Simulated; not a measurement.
**Relaxation of CrSi$_{15}$C$_{16}$**

The calculation used an electronic-structure code, DFT PBE, scalar-relativistic, plane waves, PAW. Settings: 420 eV cutoff, 2×2×2 k-mesh, shifted by half a step, Gaussian smearing of 0.01 eV, collinear spin.

What was changed: Cr on a Si site (Wyckoff letter d), charge -1, atoms relaxed at the host's cell.

In a supercell of 32 atoms the defect feels its periodic images, and the cell reads as a metal on the mesh, so a level in the gap can't be told from a carrier in the bands.

Command:

```bash
dft run input.yaml --threads 4 --pin off --max-ram 6144MiB --backend cpu --events-out ev --progress --plain --runs-dir out
```

Input:

```yaml
crystal:
  lattice:
    - [-4.3797259407, -4.3797259407, 4.3797259407]
    - [4.3797259407, -4.3797259407, -4.3797259407]
    - [4.3797259407, 4.3797259407, 4.3797259407]
  atoms:
    - { symbol: Cr, position: [0.25, 0.75, 0.25], spin: 3.0 }
    - { symbol: Si, position: [0.0003299528, 0.75, 0.5013262153] }
    - { symbol: Si, position: [0.5013262153, 0.5003299528, 0.25] }
    - { symbol: Si, position: [0.25, 0.5003299528, 0.5013262153] }
    - { symbol: Si, position: [-0.0013262153, 0.4986737847, 0.7490037376] }
    - { symbol: Si, position: [0.75, 0.75, 0.75] }
    - { symbol: Si, position: [0.5013262153, 0.75, 0.0003299528] }
    - { symbol: Si, position: [0.0003299528, 0.0013262153, 0.25] }
    - { symbol: Si, position: [0.75, 0.25, 0.25] }
    - { symbol: Si, position: [0.4996700472, 0.2509962624, 0.4996700472] }
    - { symbol: Si, position: [0.25, 0.25, 0.75] }
    - { symbol: Si, position: [-0.0013262153, 0.2490037376, -0.0013262153] }
    - { symbol: Si, position: [0.7490037376, 0.4986737847, -0.0013262153] }
    - { symbol: Si, position: [0.7509962624, -0.0003299528, 0.4996700472] }
    - { symbol: Si, position: [0.4996700472, -0.0003299528, 0.7509962624] }
    - { symbol: Si, position: [0.25, 0.0013262153, 0.0003299528] }
    - { symbol: C, position: [0.25, 0.4929741998, 0.25] }
    - { symbol: C, position: [-0.0006292728, 0.4993707272, 0.4995124878] }
    - { symbol: C, position: [0.5006292728, 0.2501417606, 0.25] }
    - { symbol: C, position: [0.25, 0.2501417606, 0.5006292728] }
    - { symbol: C, position: [0.0004875122, 0.2498582394, 0.7498582394] }
    - { symbol: C, position: [0.7498582394, 0.5004875122, 0.7498582394] }
    - { symbol: C, position: [0.4995124878, 0.4993707272, -0.0006292728] }
    - { symbol: C, position: [0.9929741998, 0.75, 0.25] }
    - { symbol: C, position: [0.7501417606, 0.0006292728, 0.25] }
    - { symbol: C, position: [0.5070258002, 0.0070258002, 0.5070258002] }
    - { symbol: C, position: [0.25, 0.0006292728, 0.7501417606] }
    - { symbol: C, position: [-0.0006292728, -0.0004875122, -0.0006292728] }
    - { symbol: C, position: [0.7498582394, 0.2498582394, 0.0004875122] }
    - { symbol: C, position: [0.7501417606, 0.75, 0.5006292728] }
    - { symbol: C, position: [0.5006292728, 0.75, 0.7501417606] }
    - { symbol: C, position: [0.25, 0.75, -0.0070258002] }
  host:
    lattice:
      - [0.0, 2.1898629703, 2.1898629703]
      - [2.1898629703, 0.0, 2.1898629703]
      - [2.1898629703, 2.1898629703, 0.0]
    atoms:
      - { symbol: Si, position: [0.25, 0.25, 0.25] }
      - { symbol: C, position: [0.0, 0.0, 0.0] }
total_charge: -1
basis:
  ecutwfc: 420
  xc_grid: 2
kpoints:
  mp_grid: { grid: [2, 2, 2], shift: [0.5, 0.5, 0.5] }
hamiltonian:
  xc: pbe
scf:
  occupations: { method: gaussian, width: 0.01 }
output:
  forces: true
  stress: false
  eigenvalues: true
  populations: true
  charged_corrections:
    defect_position: [0.25, 0.75, 0.25]
    epsilon: [[10.3878, 0.0, 0.0], [0.0, 10.3878, 0.0], [0.0, 0.0, 10.3878]]
  write_density: true
  write_potential: true
  elf: true
  volumetric_format: npy
magnetization:
  spin_polarized: true
relax:
  adjacent_minimum: "off"
  f_tol: 0.025
  max_steps: 45
```

F is the free energy.

Steps:

```tsv
step	F − F(1) (eV)	largest force component (eV/Å)
1	0.0000	0.319
2	-0.0271	0.175
3	-0.0548	0.082
4	-0.0547	0.081
5	-0.0548	0.083
6	-0.0546	0.082
7	-0.0575	0.006
```

Relaxed structure:

```
CELL_PARAMETERS angstrom
-4.37973 -4.37973 4.37973
4.37973 -4.37973 -4.37973
4.37973 4.37973 4.37973
ATOMIC_POSITIONS crystal
Cr 0.25000 0.75000 0.25000
Si 0.99997 0.75000 0.49993
Si 0.49993 0.49997 0.25000
Si 0.25000 0.49997 0.49993
Si 0.00007 0.50007 0.75004
Si 0.75000 0.75000 0.75000
Si 0.49993 0.75000 0.99997
Si 0.99997 0.99993 0.25000
Si 0.75000 0.25000 0.25000
Si 0.50003 0.24996 0.50003
Si 0.25000 0.25000 0.75000
Si 0.00007 0.25004 0.00007
Si 0.75004 0.50007 0.00007
Si 0.74996 0.00003 0.50003
Si 0.50003 0.00003 0.74996
Si 0.25000 0.99993 0.99997
C 0.25000 0.48854 0.25000
C 0.99907 0.49907 0.49888
C 0.50093 0.24981 0.25000
C 0.25000 0.24981 0.50093
C 0.00112 0.25019 0.75019
C 0.75019 0.50112 0.75019
C 0.49888 0.49907 0.99907
C 0.98854 0.75000 0.25000
C 0.74981 0.00093 0.25000
C 0.51146 0.01146 0.51146
C 0.25000 0.00093 0.74981
C 0.99907 0.99888 0.99907
C 0.75019 0.25019 0.00112
C 0.74981 0.75000 0.50093
C 0.50093 0.75000 0.74981
C 0.25000 0.75000 0.98854
```

The run converged. The run took 100 s on 4 threads of Arm Neoverse N1, on a shared host, peak memory 1 GiB.

The relaxation kept the symmetry at the defect while a level is partly filled, so a distortion that splits the level (Jahn–Teller) was held off and may lie lower. The cell is also small for a charged defect.